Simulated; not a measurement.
# TaRu under changes of volume

One of the cells (16.122 Å³/atom); the others are scaled copies at fixed shape and fractional positions:

```
Ta Ru
1.0
     1.65412   -2.34161    0.00000
     1.65412    2.34161    0.00000
     0.00000    0.00000    4.16242
Ta Ru
1 1
Direct
  0.50000 0.50000 0.50000
  0.00000 0.00000 0.00000
```

The cell comes from a database or a generator and needn't be the stable form of this composition.

* Program: an electronic-structure code
* Functional: LDA
* Potentials or basis: built-in PAW
* Cutoff: 420 eV (not typed: the program's choice for these potentials)
* k mesh: 10 × 10 × 7
* Occupations: fermi-dirac, width 0.05 eV
* Spin: no spin polarisation

| volume (Å³/atom) | energy over the lowest point (meV/atom) | pressure (GPa) |
| --- | --- | --- |
| 15.155 | 0.00 | 1.4 |
| 15.477 | 3.26 | -4.3 |
| 15.800 | ? | ? |
| 16.122 | 41.22 | -14.0 |
| 16.445 | 73.70 | -18.0 |
| 16.767 | 113.90 | -21.7 |
| 17.090 | 160.97 | -24.9 |

Question: What does the run at 15.800 Å³/atom give?

Answer: Energy over the lowest point 17.39 meV/atom; pressure -9.4 GPa.

Worked out: A Birch-Murnaghan fit of order 3 (a polynomial in V^(-2/3)) to the other rows has its minimum at 15.22 Å³/atom with B0 = V·E''(V) = 279 GPa and B' = 4.4 at fixed shape and positions, which overstates the stiffness. It gives 17.41 meV/atom at 15.800 Å³/atom, against the run's 17.39, and -dE/dV = -9.5 GPa, against -9.4.

Energies are extrapolated to zero smearing.

Caveats: the PAW data sets come from PBE, with cores solved anew for the run's functional, which leaves a small shift of forces and pressure.

Timing: 7 timed runs behind this (LDA single point; inputs of 2 atoms) needed 7.3 to 15 s of wall time each (median 9.3 s), on 2 threads of Intel Xeon at 2.5 GHz (Skylake/Cascade Lake). Launch command: `dft run input.yaml --threads 2 --pin off --max-ram 5632MiB --backend cpu --events-out ev --progress --plain --runs-dir out`. The hosts were shared, and the program was a development build.
